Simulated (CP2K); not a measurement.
# MnS (Fm-3m) in CP2K: a series of runs

The runs below take MnS through single point, equation of state, with PBEsol.

All numbers are computed with CP2K 2026.2; they aren't measurements. Logs are shortened: lines on timing, memory, paths and dates and some standing lists are left out, and cuts for length are marked.

**1. The structure**

Symmetry: Fm-3m, No. 225, cubic system. The conventional cell has a = 5.209 Å, b = 5.209 Å, c = 5.209 Å, α = 90.00°, β = 90.00°, γ = 90.00°. Around Mn (site symmetry m-3m) lie 6 S at 2.60 Å. S (site symmetry m-3m) has 6 Mn at 2.60 Å as nearest neighbours.

**2. Single point, PBEsol, collinear spin, ferromagnetic start, 17.67 Å³/atom**

The input, mns_eos.inp:

```
&GLOBAL
  PROJECT mns_eos
  RUN_TYPE ENERGY_FORCE
  PRINT_LEVEL LOW
&END GLOBAL
&FORCE_EVAL
  METHOD QS
  STRESS_TENSOR ANALYTICAL
  &DFT
    BASIS_SET_FILE_NAME BASIS_MOLOPT_UZH
    POTENTIAL_FILE_NAME POTENTIAL_UZH
    UKS T
    MULTIPLICITY 6
    &MGRID
      CUTOFF 450
      REL_CUTOFF 60
      NGRIDS 4
    &END MGRID
    &QS
      METHOD GPW
      EPS_DEFAULT 1.0E-9
    &END QS
    &KPOINTS
      SCHEME MONKHORST-PACK 9 9 9
      GAMMA_CENTERED T
      SYMMETRY T
      SYMMETRY_BACKEND SPGLIB
    &END KPOINTS
    &SCF
      SCF_GUESS ATOMIC
      EPS_SCF 1.0E-6
      MAX_SCF 150
      ADDED_MOS 13 18
      CHOLESKY OFF
      EPS_EIGVAL 1.0E-7
      &DIAGONALIZATION ON
        ALGORITHM STANDARD
      &END DIAGONALIZATION
      &MIXING ON
        METHOD BROYDEN_MIXING
        ALPHA 0.2
        BETA 1.5
        NBUFFER 10
      &END MIXING
      &SMEAR ON
        METHOD FERMI_DIRAC
        ELECTRONIC_TEMPERATURE 300.56
      &END SMEAR
    &END SCF
    &XC
      &XC_FUNCTIONAL
        &GGA_X_PBE_SOL
        &END GGA_X_PBE_SOL
        &GGA_C_PBE_SOL
        &END GGA_C_PBE_SOL
      &END XC_FUNCTIONAL
    &END XC
    &PRINT
      &KPOINTS ON
      &END KPOINTS
      &MULLIKEN ON
      &END MULLIKEN
      &MO ON
        ENERGIES T
        OCCUPATION_NUMBERS T
        &EACH
          QS_SCF 0
        &END EACH
        ADD_LAST NUMERIC
      &END MO
    &END PRINT
  &END DFT
  &SUBSYS
    &CELL
      ABC 3.6833192232 3.6833192232 3.6833192232
      ALPHA_BETA_GAMMA 60.0000000000 59.9999999999 59.9999999997
      PERIODIC XYZ
    &END CELL
    &COORD
      Mn  0.0000000000 0.0000000000 0.0000000000
      S   3.6833192232 2.1265653450 1.5037087761
    &END COORD
    &KIND Mn
      BASIS_SET TZVP-MOLOPT-PBE-GTH-q15
      POTENTIAL GTH-PBE-q15
      MAGNETIZATION 4.0
    &END KIND
    &KIND S
      BASIS_SET TZVP-MOLOPT-PBE-GTH-q6
      POTENTIAL GTH-PBE-q6
    &END KIND
    &PRINT
      &ATOMIC_COORDINATES ON
      &END ATOMIC_COORDINATES
      &CELL ON
      &END CELL
    &END PRINT
  &END SUBSYS
  &PRINT
    &FORCES ON
    &END FORCES
    &STRESS_TENSOR ON
    &END STRESS_TENSOR
  &END PRINT
&END FORCE_EVAL
```

Potentials or basis: POTENTIAL_UZH Mn GTH-PBE-q15, S GTH-PBE-q6; TZVP-MOLOPT-PBE-GTH basis.

On the command line:

```sh
$ OMP_NUM_THREADS=2 cp2k.psmp -i mns_eos.inp -o mns_eos.out
```

mns_eos.out:

```text

 CP2K| version string:                                       CP2K version 2026.2
 CP2K| Input file name                                               mns_eos.inp

 GLOBAL| Force Environment number                                              1
 GLOBAL| Basis set file name                                    BASIS_MOLOPT_UZH
 GLOBAL| Potential file name                                       POTENTIAL_UZH
 GLOBAL| MM Potential file name                                     MM_POTENTIAL
 GLOBAL| Coordinate file name                                      __STD_INPUT__
 GLOBAL| Method name                                                        CP2K
 GLOBAL| Project name                                                    mns_eos
 GLOBAL| Run type                                                   ENERGY_FORCE
 GLOBAL| FFT library                                                       FFTW3
[... 5 lines left out ...]
 GLOBAL| Global print level                                                  LOW
 GLOBAL| Total number of message passing processes                             1
 GLOBAL| Number of threads for this process                                    2
 GLOBAL| CPU model name                                                  UNKNOWN

 CELL| Volume [angstrom^3]:                                            35.334836
 CELL| Vector a [angstrom]:       3.683     0.000     0.000   |a| =     3.683319
 CELL| Vector b [angstrom]:       1.842     3.190     0.000   |b| =     3.683319
 CELL| Vector c [angstrom]:       1.842     1.063     3.007   |c| =     3.683319
 CELL| Angle (b,c), alpha [degree]:                                    60.000000
 CELL| Angle (a,c), beta  [degree]:                                    60.000000
 CELL| Angle (a,b), gamma [degree]:                                    60.000000
 CELL| Numerically orthorhombic:                                              NO
 CELL| Periodicity                                                           XYZ

 CELL_REF| Volume [angstrom^3]:                                        35.334836
 CELL_REF| Vector a [angstrom     3.683     0.000     0.000   |a| =     3.683319
 CELL_REF| Vector b [angstrom     1.842     3.190     0.000   |b| =     3.683319
 CELL_REF| Vector c [angstrom     1.842     1.063     3.007   |c| =     3.683319
 CELL_REF| Angle (b,c), alpha [degree]:                                60.000000
 CELL_REF| Angle (a,c), beta  [degree]:                                60.000000
 CELL_REF| Angle (a,b), gamma [degree]:                                60.000000
 CELL_REF| Numerically orthorhombic:                                          NO
 CELL_REF| Periodicity                                                       XYZ
[... 12 lines left out ...]
                             - Atoms:                                          2
                             - Shell sets:                                     2
                             - Shells:                                        18
                             - Primitive Cartesian functions:                 10
                             - Cartesian basis functions:                     59
                             - Spherical basis functions:                     52

  Maximum angular momentum of- Orbital basis functions:                        3
                             - Local part of the GTH pseudopotential:          2
                             - Non-local part of the GTH pseudopotential:      3

 MODULE QUICKSTEP: ATOMIC COORDINATES IN ANGSTROM

   Atom Kind Element         X             Y             Z       Z(eff)     Mass
      1    1 Mn   25      0.000000      0.000000      0.000000  15.0000  54.9380
      2    2 S    16      3.683319      2.126565      1.503709   6.0000  32.0650

 SCF PARAMETERS         Density guess:                                    ATOMIC
                        --------------------------------------------------------
                        max_scf:                                             150
                        max_scf_history:                                       0
                        max_diis:                                              4
[... 5 lines left out ...]
                        --------------------------------------------------------
                        level_shift [a.u.]:                             0.000000
                        added MOs                                        13   18
                        --------------------------------------------------------
                        Mixing method:                            BROYDEN_MIXING
                                                charge density mixing in g-space
                        --------------------------------------------------------
                        Smear method:                                FERMI_DIRAC
                        Electronic temperature [K]:                        300.6
                        Electronic temperature [a.u.]:                  9.52E-04
                        Accuracy threshold:                             1.00E-10
[... 16 lines left out ...]
 BRILLOUIN|     1           0.01097       -0.44444       -0.44444       -0.44444
 BRILLOUIN|     2           0.03292       -0.44444       -0.44444       -0.33333
 BRILLOUIN|     3           0.03292       -0.44444       -0.44444       -0.22222
 BRILLOUIN|     4           0.03292       -0.44444       -0.44444       -0.11111
 BRILLOUIN|     5           0.00823       -0.44444       -0.44444        0.00000
 BRILLOUIN|     6           0.01646       -0.44444       -0.44444        0.11111
[... 27 lines left out ...]
 BRILLOUIN|    34           0.00823       -0.11111       -0.11111        0.00000
 BRILLOUIN|    35           0.00137        0.00000        0.00000        0.00000
 *******************************************************************************

 Extrapolation method: initial_guess

 Spin 1

 Number of electrons:                                                         13
 Number of occupied orbitals:                                                 13
 Number of molecular orbitals:                                                26

 Spin 2

 Number of electrons:                                                          8
 Number of occupied orbitals:                                                  8
 Number of molecular orbitals:                                                26

 Number of orbital functions:                                                 52
 Number of independent orbital functions:                                     52

 SCF WAVEFUNCTION OPTIMIZATION

  Step     Update method      Time    Convergence         Total energy    Change
  ------------------------------------------------------------------------------
     1 NoMix/Diag. 0.20E+00    4.3     0.61370151      -113.6674500439 -1.14E+02
     2 Broy./Diag. 0.20E+00    3.7     0.01173874      -114.0799850727 -4.13E-01
     3 Broy./Diag. 0.20E+00    3.7     0.03974393      -113.7099314101  3.70E-01
     4 Broy./Diag. 0.20E+00    3.7     0.01454144      -113.3766578604  3.33E-01
     5 Broy./Diag. 0.20E+00    3.7     0.00957967      -113.6720892947 -2.95E-01
     6 Broy./Diag. 0.20E+00    3.7     0.00515004      -113.6202633000  5.18E-02
     7 Broy./Diag. 0.20E+00    3.7     0.00588118      -113.6220474955 -1.78E-03
     8 Broy./Diag. 0.20E+00    3.7     0.00110558      -113.5705484299  5.15E-02
     9 Broy./Diag. 0.20E+00    3.7     0.00041437      -113.5777063585 -7.16E-03
    10 Broy./Diag. 0.20E+00    3.7     0.00347543      -113.6003942904 -2.27E-02
    11 Broy./Diag. 0.20E+00    3.7     0.00067194      -113.5931939571  7.20E-03
[... 23 lines left out ...]
    35 Broy./Diag. 0.20E+00    3.7     0.00001649      -113.5935291056 -1.43E-03
    36 Broy./Diag. 0.20E+00    3.7     0.00001432      -113.5939495646 -4.20E-04
    37 Broy./Diag. 0.20E+00    3.7     0.00000779      -113.5937268741  2.23E-04
    38 Broy./Diag. 0.20E+00    3.7     0.00000387      -113.5937269938 -1.20E-07
    39 Broy./Diag. 0.20E+00    3.7     0.00000751      -113.5937963087 -6.93E-05
    40 Broy./Diag. 0.20E+00    3.7     0.00001303      -113.5937535336  4.28E-05
    41 Broy./Diag. 0.20E+00    3.7     0.00000297      -113.5937346639  1.89E-05
    42 Broy./Diag. 0.20E+00    3.7     0.00000145      -113.5938055651 -7.09E-05
    43 Broy./Diag. 0.20E+00    3.7     0.00000266      -113.5937608005  4.48E-05
    44 Broy./Diag. 0.20E+00    3.7     0.00000083      -113.5937447979  1.60E-05

  *** SCF run converged in    44 steps ***

  Electronic density on regular grids:        -20.9999999089        0.0000000911
  Core density on regular grids:               20.9999999897       -0.0000000103
  Total charge density on r-space grids:        0.0000000808
  Total charge density g-space grids:           0.0000000808

  Overlap energy of the core charge distribution:               0.00000000000000
  Self energy of the core charge distribution:               -197.39502122633814
  Core Hamiltonian energy:                                     53.13328631571616
  Hartree energy:                                              44.36679431030493
  Exchange-correlation energy:                                -13.69873259053543
  Electronic entropic energy:                                  -0.00007160699792
  Fermi energy:                                                 0.29784176367363

  Total energy:                                              -113.59374479785785
  Total energy (extrapolated to T->0):                       -113.59370899435889

 MO| ALPHA EIGENVALUES AND OCCUPATION NUMBERS FOR K POINT 1
 MO|
 MO|  Index      Eigenvalue [a.u.]        Eigenvalue [eV]             Occupation
 MO|      1              -2.714047             -73.852986               1.000000
 MO|      2              -1.567502             -42.653900               1.000000
 MO|      3              -1.567235             -42.646624               1.000000
 MO|      4              -1.567235             -42.646620               1.000000
 MO|      5              -0.189302              -5.151173               1.000000
 MO|      6               0.038273               1.041471               1.000000
[... 445 lines left out ...]
 MO|     25               1.217226              33.122404               0.000000
 MO|     26               1.273788              34.661545               0.000000
 MO| Sum:                                                               8.000090
 MO| E(Fermi):            0.297842 a.u.          8.104687 eV
 MO| Band gap:            0.128637 a.u.          3.500394 eV

 [... the levels of further k-points ...]

  Integrated spin density:                                          4.7647508202
  Integrated absolute spin density:                                 4.7647508202

 !-----------------------------------------------------------------------------!
                     Mulliken Population Analysis

 #  Atom  Element  Kind  Atomic population (alpha,beta) Net charge  Spin moment
       1     Mn       1         9.627687     4.939104     0.433209     4.688583
       2     S        2         3.254689     3.178520    -0.433209     0.076168
 # Total charge and spin       12.882375     8.117625    -0.000000     4.764751

 !-----------------------------------------------------------------------------!

 ENERGY| Total FORCE_EVAL ( QS ) energy [hartree]           -113.593736104350640

 FORCES| Atomic forces [hartree/bohr]
 FORCES|   Atom     x               y               z               |f|
 FORCES|      1  1.28124724E-12  1.69276164E-12  9.06108239E-13   2.30826095E-12
 FORCES|      2 -1.24802529E-12 -1.68862254E-12 -8.70520792E-13   2.27306393E-12
 FORCES| Sum     3.32219544E-14  4.13910190E-15  3.55874474E-14
 FORCES| Total atomic force                                       4.88599717E-14

 STRESS| Analytical stress tensor [bar]
 STRESS|                        x                   y                   z
 STRESS|      x       -5.12140701876E+04  -8.36240800214E+00  -5.91335250591E+00
 STRESS|      y       -8.36240800214E+00  -5.12044783093E+04  -3.40407722368E+00
 STRESS|      z       -5.91335250591E+00  -3.40407722368E+00  -5.12020605664E+04
 STRESS| 1/3 Trace                                            -5.12068696878E+04
 STRESS| Determinant                                          -1.34271752642E+14

 STRESS| Eigenvectors and eigenvalues of the analytical stress tensor [bar]
 STRESS|                        1                   2                   3
 STRESS| Eigenvalues  -5.12213302910E+04  -5.11996575830E+04  -5.11996211893E+04
 STRESS|      x           0.815822042360      0.067715110316     -0.574324872380
 STRESS|      y           0.472255910817     -0.651209706829      0.594054098908
 STRESS|      z           0.333779492926      0.755870743955      0.563250094128
```

It took 2.9 min on 2 threads of Arm Neoverse V1, shared host; peak memory 0.38 GiB.

What came out:

* Free energy: -3091.0428 eV
* Pressure: -5.1 GPa
* Net moment: 4.76 μB per cell
* Absolute moment: 4.76 μB per cell
* Site moments: Mn +4.69; S +0.08 μB
* Mulliken charges: Mn +0.43; S -0.43 e

Caveat: Mulliken charges move with the basis; the potentials were made for another functional, which shifts forces and pressure; the basis of atomic orbitals isn't converged, which shifts pressures, moduli and gaps; a cell with one magnetic atom can't hold antiferromagnetic order, which such compounds often take.

**3. Single point, PBEsol, collinear spin, ferromagnetic start, 17.31 Å³/atom (volume scaled by 0.98)**

Edit mns_eos.inp of step 2 so:

```diff
@@ -13,2 +13,3 @@
     MULTIPLICITY 6
+    WFN_RESTART_FILE_NAME previous-RESTART.kp
     &MGRID
@@ -29,3 +30,3 @@
     &SCF
-      SCF_GUESS ATOMIC
+      SCF_GUESS RESTART
       EPS_SCF 1.0E-6
@@ -74,4 +75,4 @@
     &CELL
-      ABC 3.6833192232 3.6833192232 3.6833192232
-      ALPHA_BETA_GAMMA 60.0000000000 59.9999999999 59.9999999997
+      ABC 3.6585982151 3.6585982151 3.6585982151
+      ALPHA_BETA_GAMMA 59.9999999999 60.0000000006 60.0000000005
       PERIODIC XYZ
@@ -80,3 +81,3 @@
       Mn  0.0000000000 0.0000000000 0.0000000000
-      S   3.6833192232 2.1265653450 1.5037087761
+      S   3.6585982151 2.1122926643 1.4936164668
     &END COORD
```

Potentials or basis: POTENTIAL_UZH Mn GTH-PBE-q15, S GTH-PBE-q6; TZVP-MOLOPT-PBE-GTH basis.

On the command line:

```sh
$ OMP_NUM_THREADS=2 cp2k.psmp -i mns_eos.inp -o mns_eos.out
```

It took 1.7 min on 2 threads of Arm Neoverse V1, shared host; peak memory 0.38 GiB.

Results (log left out):

| Item | Value |
| --- | --- |
| Free energy | -3091.0635 eV |
| Pressure | -4.2 GPa |
| Net moment | 4.72 μB per cell |
| Absolute moment | 4.72 μB per cell |
| Site moments | Mn +4.65; S +0.07 μB |
| Mulliken charges | Mn +0.41; S -0.41 e |

Caveat: Mulliken charges move with the basis; the potentials were made for another functional, which shifts forces and pressure; the basis of atomic orbitals isn't converged, which shifts pressures, moduli and gaps; a cell with one magnetic atom can't hold antiferromagnetic order, which such compounds often take.

**4. Single point, PBEsol, collinear spin, ferromagnetic start, 18.02 Å³/atom (volume scaled by 1.02)**

Edit mns_eos.inp of step 3 so:

```diff
@@ -75,4 +75,4 @@
     &CELL
-      ABC 3.6585982151 3.6585982151 3.6585982151
-      ALPHA_BETA_GAMMA 59.9999999999 60.0000000006 60.0000000005
+      ABC 3.7077127766 3.7077127766 3.7077127766
+      ALPHA_BETA_GAMMA 60.0000000007 60.0000000003 60.0000000002
       PERIODIC XYZ
@@ -81,3 +81,3 @@
       Mn  0.0000000000 0.0000000000 0.0000000000
-      S   3.6585982151 2.1122926643 1.4936164668
+      S   3.7077127766 2.1406489696 1.5136674026
     &END COORD
```

On the command line:

```sh
$ OMP_NUM_THREADS=2 cp2k.psmp -i mns_eos.inp -o mns_eos.out
```

Wall time 2.5 min (2 threads of Arm Neoverse V1, shared host); peak memory 0.37 GiB.

Results (log left out):

| Quantity | Value |
| --- | --- |
| Free energy | -3091.0180 eV |
| Pressure | -6.1 GPa |
| Net moment | 4.80 μB per cell |
| Absolute moment | 4.80 μB per cell |
| Site moments | Mn +4.72; S +0.08 μB |
| Mulliken charges | Mn +0.45; S -0.45 e |

Caveat: Mulliken charges move with the basis; the potentials were made for another functional, which shifts forces and pressure; the basis of atomic orbitals isn't converged, which shifts pressures, moduli and gaps; a cell with one magnetic atom can't hold antiferromagnetic order, which such compounds often take.

**5. Single point, PBEsol, collinear spin, ferromagnetic start, 16.96 Å³/atom (volume scaled by 0.96)**

Edit mns_eos.inp of step 4 so:

```diff
@@ -75,4 +75,4 @@
     &CELL
-      ABC 3.7077127766 3.7077127766 3.7077127766
-      ALPHA_BETA_GAMMA 60.0000000007 60.0000000003 60.0000000002
+      ABC 3.6335385367 3.6335385367 3.6335385367
+      ALPHA_BETA_GAMMA 60.0000000001 59.9999999993 59.9999999992
       PERIODIC XYZ
@@ -81,3 +81,3 @@
       Mn  0.0000000000 0.0000000000 0.0000000000
-      S   3.7077127766 2.1406489696 1.5136674026
+      S   3.6335385368 2.0978244522 1.4833858959
     &END COORD
```

On the command line:

```sh
$ OMP_NUM_THREADS=2 cp2k.psmp -i mns_eos.inp -o mns_eos.out
```

Wall time 2.4 min (2 threads of Arm Neoverse V1, shared host); peak memory 0.38 GiB.

The run converged. Its results:

- Free energy: -3091.0793 eV
- Pressure: -3.0 GPa
- Net moment: 4.67 μB per cell
- Absolute moment: 4.67 μB per cell
- Site moments: Mn +4.61; S +0.06 μB
- Mulliken charges: Mn +0.39; S -0.39 e

Caveat: Mulliken charges move with the basis; the potentials were made for another functional, which shifts forces and pressure; the basis of atomic orbitals isn't converged, which shifts pressures, moduli and gaps; a cell with one magnetic atom can't hold antiferromagnetic order, which such compounds often take.

(Part 1 of 2 ends here.)
